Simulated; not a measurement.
**Compressing ZnSnO3: a fit and a missing row**

ZnSnO3, R3c, a = 5.342 Å, c = 14.210 Å. The structure is a Materials Project entry; whether it is the stable form wasn't checked. The program: PBE, PAW, 420 eV, Γ-centred 6×6×6 mesh on 10 atoms, Gaussian smearing 0.02 eV; no spin polarisation. Shape and atoms are relaxed at each volume; pressure is positive in compression.

```tsv
V (Å³/atom)	P (GPa)
10.302	?
10.654	18.87
11.005	11.56
11.356	5.30
11.707	-0.03
12.058	-4.53
12.410	-8.31
12.878	-12.06
```

Q: Take V0 = 11.707 Å³/atom, count pressures from its P0 = -0.03 GPa, fit the third-order Birch–Murnaghan form to the other rows, and predict the missing pressure.

A: With the Eulerian strain f = ½[(V0/V)^(2/3) − 1] and y = (P − P0)/[3f(1 + 2f)^(5/2)], the form is the line y = B0 + 1.5 B0 (B0′ − 4) f. Rows (f, y): 0.03243, 166.0; 0.02104, 165.6; 0.01025, 164.8; -0.00975, 161.6; -0.01907, 159.5; -0.03079, 152.7. Means f = 0.0006850, y = 161.70; Σ(Δf)² = 0.003003, ΣΔfΔy = 0.5733; the slope is their ratio. y = 161.6 + 190.9 f GPa, so B0 = 161.6 GPa and B0′ = 4 + 2 × (190.9)/(3 × 161.6) = 4.79. At V = 10.302, f = 0.04449, y = 170.09 and P = 28.06 GPa. The run gave 27.39 GPa, so the fit is 0.67 GPa too high, 1.7 % of the span of the series, against an rms of 0.13 GPa on the fitted rows. The row lies outside the fitted range. A fourth-order term fitted to the same rows gives P = 27.01 GPa at this row's volume (the line 28.06, the run 27.39), which recovers part of the miss.

Wall times with 10 atoms in the input, where recorded: PBE fixed-volume relaxation (7 runs), 47 to 69 s each on 2 threads of Intel Xeon Platinum 8375C (Ice Lake); PBE cell relaxation, 3 min on 2 threads of Arm Neoverse N1. The times give a sense of scale, and aren't a controlled comparison. The hosts were shared, so the times are rough. The program was a development build.
